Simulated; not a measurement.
## Settings and field gradients in KAlH₄

Cell: a computed structure from the Materials Project (it need not be an observed phase), taken as it stands.

```
K Al H
1.0
     8.76807    0.00000    0.00000
     0.00000    5.72013    0.00000
     0.00000    0.00000    7.27133
K Al H
4 4 16
Direct
  0.82354 0.75000 0.83463
  0.17646 0.25000 0.16537
  0.67646 0.25000 0.33463
  0.32354 0.75000 0.66537
  0.56879 0.25000 0.82055
  0.43121 0.75000 0.17945
  0.93121 0.75000 0.32055
  0.06879 0.25000 0.67945
  0.92215 0.97936 0.18920
  0.07785 0.47936 0.81080
  0.57785 0.02064 0.68920
  0.42215 0.52064 0.31080
  0.07785 0.02064 0.81080
  0.92215 0.52064 0.18920
  0.42215 0.97936 0.31080
  0.57785 0.47936 0.68920
  0.71594 0.25000 0.95567
  0.28406 0.75000 0.04433
  0.78406 0.75000 0.45567
  0.21594 0.25000 0.54433
  0.09002 0.75000 0.43398
  0.90998 0.25000 0.56602
  0.40998 0.25000 0.93398
  0.59002 0.75000 0.06602
```

Atom numbers follow the list; atoms alike are taken as one site, whose name carries the number of the first.

Reference run. The numbers come from a DFT calculation (PBE, plane waves and PAW, scalar-relativistic, 420 eV cutoff, Γ-centred 3×5×4 k-points, Fermi–Dirac smearing 0.02 eV).

It gives V_zz (10²¹ V/m²) H21 1.02 (η 0.00), K -0.62 (η 0.56), Al -0.35 (η 0.48), among others. Each of these runs changes the input as listed (caps on SCF iterations aside):

A. scf.initial_density.chi_scale: not typed → 0.0; hamiltonian.xc: pbe → r2scan
B. basis.ecutwfc: not typed → 400 eV

(1) Which of these changes matter for the gradients?

## Answers

(1) 

```
run  H21 V_zz (η)    K V_zz (η)   Al V_zz (η)  largest change of a gradient tensor, all atoms                                                note
  A   1.02 (0.00)  -0.70 (0.56)  -0.34 (0.46)                                            0.09  converged; another functional; cutoff taken 500 eV
  B   1.03 (0.00)  -0.62 (0.57)  -0.35 (0.48)                                            0.00         converged; cutoff below the recommended one
```

Run A moves them most, on K (V_zz from -0.62 to -0.70).

In run A the shift comes from hamiltonian.xc: the other keys steer the path to self-consistency or leave the density as it is.

Run times: 3 timed runs behind this (inputs of 24 atoms) took 5.2 to 28 s of wall time each, on 1 to 4 threads of Arm Neoverse V2 or Intel Xeon Platinum 8488C (Sapphire Rapids). Launch command of the longest: `dft run input.yaml --threads 1 --pin off --max-ram 2560MiB --backend cpu --events-out ev --progress --plain --runs-dir out`. The hosts were shared, so the times are rough. The program was a development build.
